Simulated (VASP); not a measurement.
# GaAs (P6_3mc) in VASP: a series of runs

The runs below take GaAs through relaxation of cell and atoms, single point, with PBEsol.

Program: VASP 6.6.1. These are calculated values, not measurements. Logs are shortened: lines on timing, memory, paths and dates and some standing lists are left out, and cuts for length are marked.

## 1. Starting point

The structure is hexagonal, space group P6_3mc (No. 186). Conventional cell: a = 3.994 Å, b = 3.994 Å, c = 6.586 Å, α = 90.00°, β = 90.00°, γ = 120.00°. Ga (site symmetry 3m) has 4 As at 2.45 to 2.46 Å as nearest neighbours. As (site symmetry 3m) has 4 Ga at 2.45 to 2.46 Å as nearest neighbours.

Measurements of this composition are mostly on another form, of space group No. 216.

## 2. Relaxation of cell and atoms, PBEsol

Contents of INCAR:

```
ALGO = Normal
EDIFF = 1E-7
EDIFFG = -0.005
ENCUT = 300
GGA = PS
IBRION = 2
ISIF = 3
ISMEAR = 0
LASPH = True
LCHARG = False
LREAL = False
LWAVE = False
NELM = 60
NSW = 90
PREC = Accurate
SIGMA = 0.1
```

Contents of KPOINTS:

```
k-points
0
Gamma
  12 12 6
```

Contents of POSCAR:

```
GaAs
1.0
    3.9935904400      0.0000000000      0.0000000000
   -1.9967952200      3.4585507800      0.0000000000
    0.0000000000      0.0000000000      6.5861091900
Ga As
2 2
Direct
    0.3333333300      0.6666666700      0.9999841000
    0.6666666700      0.3333333300      0.4999841000
    0.3333333300      0.6666666700      0.3740159000
    0.6666666700      0.3333333300      0.8740159000
```

Potentials or basis: VASP PAW PBE potentials, release 64 (Ga_d, As).

Started as:

```
$ cat potpaw_PBE.64/Ga_d/POTCAR potpaw_PBE.64/As/POTCAR > POTCAR
$ mpirun -np 1 vasp_std > vasp.out
```

OUTCAR:

```text
EDIFF = 1E-7
   EDIFFG = -0.005
   ENCUT = 300
   GGA = PS
   IBRION = 2
   ISIF = 3
   ISMEAR = 0
   LASPH = True
   LREAL = False
   NELM = 60
   NSW = 90
   PREC = Accurate

 ion  position               nearest neighbor table
   1  0.333  0.667  1.000-   4 2.45   4 2.45   4 2.45   3 2.46
   2  0.667  0.333  0.500-   3 2.45   3 2.45   3 2.45   4 2.46
   3  0.333  0.667  0.374-   2 2.45   2 2.45   2 2.45   1 2.46
   4  0.667  0.333  0.874-   1 2.45   1 2.45   1 2.45   2 2.46

  LATTYP: Found a hexagonal cell.
 ALAT       =     3.9935904400
 C/A-ratio  =     1.6491699109

  Lattice vectors:

 A1 = (   3.9935904400,   0.0000000000,   0.0000000000)
 A2 = (  -1.9967952200,   3.4585507800,   0.0000000000)
 A3 = (   0.0000000000,   0.0000000000,   6.5861091900)

Analysis of symmetry for initial positions (statically):
=====================================================================
 Subroutine PRICEL returns:
 Original cell was already a primitive cell.

 Routine SETGRP: Setting up the symmetry group for a
 hexagonal supercell.

 Subroutine GETGRP returns: Found 12 space group operations
 (whereof  6 operations were pure point group operations)
 out of a pool of 24 trial point group operations.

The static configuration has the point symmetry C_3v.
 The point group associated with its full space group is C_6v.

Analysis of symmetry for dynamics (positions and initial velocities):
=====================================================================
 Subroutine PRICEL returns:
 Original cell was already a primitive cell.

 Routine SETGRP: Setting up the symmetry group for a
 hexagonal supercell.

 Subroutine GETGRP returns: Found 12 space group operations
 (whereof  6 operations were pure point group operations)
 out of a pool of 24 trial point group operations.

The dynamic configuration has the point symmetry C_3v.
 The point group associated with its full space group is C_6v.

 Subroutine INISYM returns: Found 12 space group operations
 (whereof  6 operations are pure point group operations),
 and found     1 'primitive' translations

----------------------------------------------------------------------------------------

                                     Primitive cell

  volume of cell :      90.9676

[... 99 lines left out ...]
   ISYM   =      2    0-nonsym 1-usesym 2-fastsym
   POTIM  = 0.5000    time-step for ionic-motion
   TEBEG  =    0.0;   TEEND  =   0.0 temperature during run
   PSTRESS=    0.0 pullay stress
   NELECT =      36.0000    total number of electrons
   NUPDOWN=      -1.0000    fix difference up-down
   EMIN   =  10.00;   EMAX   =-10.00  energy-range for DOS
   EFERMI =   0.00;   METHOD = LEGACY
   ISMEAR =     0;   SIGMA  =   0.10  broadening in eV -4-tet -1-fermi 0-gaus
   EFERMI_NEDOS =   21; number of points for ismear=-14 and -15
   IALGO  =     38    algorithm
   IMIX   =      4    mixing-type and parameters
     AMIX     =   0.40;   BMIX     =  1.00
     AMIX_MAG =   1.60;   BMIX_MAG =  1.00
  volume/ion in A,a.u.               =      22.74       153.47
  Fermi-wavevector in a.u.,A,eV,Ry     =   1.201933  2.271323 19.655549  1.444642
  Thomas-Fermi vector in A             =   2.337728
   LORBIT       =      0    0 simple, 1 ext, 2 COOP (PROOUT), +10 PAW based schemes
   GGA     = PS    functional components
   LHFCALC =     F    Hartree Fock is set to
   AEXX    =    0.0000 exact exchange contribution
   IVDW    =     0    specifies the selected vdW correction
   LEPSILON=     F    determine dielectric tensor
   LRPA    =     F    only Hartree local field effects (RPA)
 conjugate gradient relaxation of ions
 non-spin polarized calculation
 Gauss-broadening in eV      SIGMA  =   0.10
  energy-cutoff  :      300.00
  volume of cell :       90.97
 maximum number of plane-waves:      1099
 NGX is ok and might be reduce to    24
   NGX = 11   NGY = 11   NGZ = 19

--------------------------------------- Ionic step        1  -------------------------------------------

 number of electron      36.0000058 magnetization

 Free energy of the ion-electron system (eV)
  ---------------------------------------------------
  ext. energy  EPLUGINS =         0.00000000
  ---------------------------------------------------
  free energy    TOTEN  =       -18.14148045 eV

  energy without entropy =      -18.14147766  energy(sigma->0) =      -18.14147906

------------------------ aborting loop because EDIFF is reached ----------------------------------------

  FORCE on cell =-STRESS in cart. coord.  units (eV):
  Direction    XX          YY          ZZ          XY          YZ          ZX
  --------------------------------------------------------------------------------------
  -------------------------------------------------------------------------------------
  Total       -0.1153498     -0.1153498     -0.1473341      0.0000000     -0.0000000      0.0000000
  in kB       -2.0316130     -2.0316130     -2.5949401      0.0000000     -0.0000000      0.0000000
  external PRESSURE =      -2.2193887 kB  Pullay stress =       0.0000000 kB
[... 63 lines left out ...]
--------------------------------------- Ionic step        3  -------------------------------------------

 number of electron      36.0000057 magnetization

 Free energy of the ion-electron system (eV)
  ---------------------------------------------------
  ext. energy  EPLUGINS =         0.00000000
  ---------------------------------------------------
  free energy    TOTEN  =       -18.14166236 eV

  energy without entropy =      -18.14166060  energy(sigma->0) =      -18.14166148

 E-fermi :   4.0904     XC(G=0):  -9.7503

 val. band max:        3.8671872072   @ k =   0.0000   0.0000   0.0000
 cond. band min:       4.2986452113   @ k =   0.0000   0.0000   0.0000
 fundamental gap:      0.4314580042
 Fermi energy:         4.0903938896

 k-point     1 :       0.0000    0.0000    0.0000
  band No.  band energies     occupation
      1     -11.0696      2.00000
      2     -10.9889      2.00000
      3     -10.9859      2.00000
      4     -10.9859      2.00000
      5     -10.9734      2.00000
      6     -10.9734      2.00000
[... 589 lines left out ...]
     21       7.5206      0.00000
     22       8.6545      0.00000

 [... further k-points ...]

------------------------ aborting loop because EDIFF is reached ----------------------------------------

  FORCE on cell =-STRESS in cart. coord.  units (eV):
  Direction    XX          YY          ZZ          XY          YZ          ZX
  --------------------------------------------------------------------------------------
  -------------------------------------------------------------------------------------
  Total       -0.0027414     -0.0027414     -0.0041936      0.0000000      0.0000000      0.0000000
  in kB       -0.0484250     -0.0484250     -0.0740780      0.0000000      0.0000000      0.0000000
  external PRESSURE =      -0.0569760 kB  Pullay stress =       0.0000000 kB
[... 19 lines left out ...]
  FREE ENERGIE OF THE ION-ELECTRON SYSTEM (eV)
  ---------------------------------------------------
  free  energy   TOTEN  =       -18.1416623608 eV

  energy  without entropy=      -18.1416605967  energy(sigma->0) =      -18.14166148

 reached required accuracy - stopping structural energy minimisation
```

Wall time 54 s (1 thread of Intel Xeon 6975P-C (Granite Rapids), shared host); peak memory 0.2 GiB.

These settings aren't checked as converged: the numbers below hold their error.

Results:

| Item | Value |
| --- | --- |
| Free energy | -18.1417 eV |
| Relaxed volume | 22.68 Å³/atom |
| Relaxed cell | a = 3.990 Å, b = 3.990 Å, c = 6.579 Å, α = 90.00°, β = 90.00°, γ = 120.00° |
| Space group after relaxing (to 0.05 Å) | P6_3mc (No. 186) |
| Energy gained by relaxing | 0.0 meV/atom |
| Ionic steps | 3 |
| Band gap on the k mesh | 0.43 eV, direct |

Caveat: the cutoff is under 1.25 times the usual one of these potentials, so pressure, stress and relaxed cells hold a basis-set (Pulay) error; the PAW data sets were made with another functional, which shifts forces and pressure a little.

## 3. Relaxation of cell and atoms, PBEsol

Edit INCAR of step 2 so:

```diff
@@ -3,3 +3,3 @@
 EDIFFG = -0.005
-ENCUT = 300
+ENCUT = 600
 GGA = PS
```

Contents of KPOINTS:

```
k-points
0
Gamma
  6 6 2
```

POSCAR is that of step 2.

Potentials or basis: VASP PAW PBE potentials, release 64 (Ga_d, As).

Started as:

```
$ cat potpaw_PBE.64/Ga_d/POTCAR potpaw_PBE.64/As/POTCAR > POTCAR
$ mpirun -np 1 vasp_std > vasp.out
```

Run time: 57 s. Hardware: 1 thread of Intel Xeon 6975P-C (Granite Rapids), shared host; peak memory 0.24 GiB.

Results (log left out):

```yaml
Free_energy: -18.1316 eV
Relaxed_volume: 22.66 Å³/atom
Relaxed_cell: a = 3.993 Å, b = 3.993 Å, c = 6.565 Å, α = 90.00°, β = 90.00°, γ = 120.00°
Space_group_after_relaxing_to_0.05_Å: P6_3mc (No. 186)
Energy_gained_by_relaxing: 0.1 meV/atom
Ionic_steps: 7
Pressure_after_relaxing: 0.0 GPa
Band_gap_on_the_k_mesh: 0.45 eV, direct
```

Step by step:
```
step  energy change (eV)  largest force (eV/Å)  pressure (GPa)  volume (Å³)
   1              0.0000                0.0121           -0.25        90.97
   2             -0.0004                0.0238            0.18        90.51
   3             -0.0004                0.0121           -0.02        90.65
   4             -0.0004                0.0139            0.03        90.63
   5             -0.0004                0.0129            0.01        90.64
   6             -0.0005                0.0058            0.01        90.64
   7             -0.0005                0.0009            0.01        90.64
```

Final structure:
```yaml
crystal:
  lattice:
    - [3.99267, 0.00000, 0.00000]
    - [-1.99634, 3.45776, 0.00000]
    - [0.00000, 0.00000, 6.56550]
  atoms:
    - { symbol: Ga, position: [0.33333, 0.66667, 0.99988] }
    - { symbol: Ga, position: [0.66667, 0.33333, 0.49988] }
    - { symbol: As, position: [0.33333, 0.66667, 0.37412] }
    - { symbol: As, position: [0.66667, 0.33333, 0.87412] }
```

Levels at points of the mesh, in eV from the valence-band top:
| k point | band 16 | band 17 | band 18 | band 19 | band 20 | band 21 |
| --- | --- | --- | --- | --- | --- | --- |
| (0.00, 0.00, 0.00) | -0.17 | 0.00 | 0.00 | 0.45 | 0.61 | 3.43 |
| (0.50, 0.00, 0.00) | -2.76 | -2.47 | -1.23 | 1.21 | 2.25 | 3.72 |
| (0.00, 0.00, 0.50) | -0.73 | -0.73 | -0.73 | 1.36 | 1.36 | 4.25 |
| (0.50, 0.00, 0.50) | -2.22 | -2.12 | -2.12 | 1.21 | 1.21 | 2.84 |

Caveat: the k mesh is coarse (spacing up to 0.48 Å⁻¹), so the values aren't converged; the PAW data sets were made with another functional, which shifts forces and pressure a little.

[end of part 1 of 2]
